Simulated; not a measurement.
Input and command of a calculation (plane waves; scalar-relativistic PAW potentials unless the input names others):

```yaml
crystal:
  lattice:
    - [3.178691358, 0.0, 0.0]
    - [-1.589345679, 2.7528274668, 0.0]
    - [0.0, 0.0, 13.1159190219]
  atoms:
    - { symbol: Mo, position: [0.6666666667, 0.3333333333, 0.2500372131] }
    - { symbol: Mo, position: [0.3333333333, 0.6666666667, 0.7499627869] }
    - { symbol: Se, position: [0.3333333333, 0.6666666667, 0.3815038453] }
    - { symbol: Se, position: [0.6666666667, 0.3333333333, 0.8814286561] }
    - { symbol: Se, position: [0.3333333333, 0.6666666667, 0.1185713439] }
    - { symbol: Se, position: [0.6666666667, 0.3333333333, 0.6184961547] }
basis:
  ecutwfc: 420
kpoints:
  mp_grid: { grid: [12, 12, 2], kspacing: 0.3 }
hamiltonian:
  xc: pbe
  dispersion: d3bj
scf:
  occupations: { method: gaussian, width: 0.05 }
  max_iter: 50
output:
  forces: true
  eigenvalues: true
  stress: true
```

```bash
dft run input.yaml --threads 2 --pin off --max-ram 5120MiB --backend cpu --events-out ev --progress --plain --runs-dir out
```

Q: Will this input run?

A: The program refuses it, because of a mesh typed together with a spacing (kpoints.mp_grid.kspacing: not typed → 0.3). Without that key it is accepted.

Abridged log:
```
Error: invalid value for `kpoints.mp_grid.kspacing`: mutually exclusive with `grid` — set one or the other
```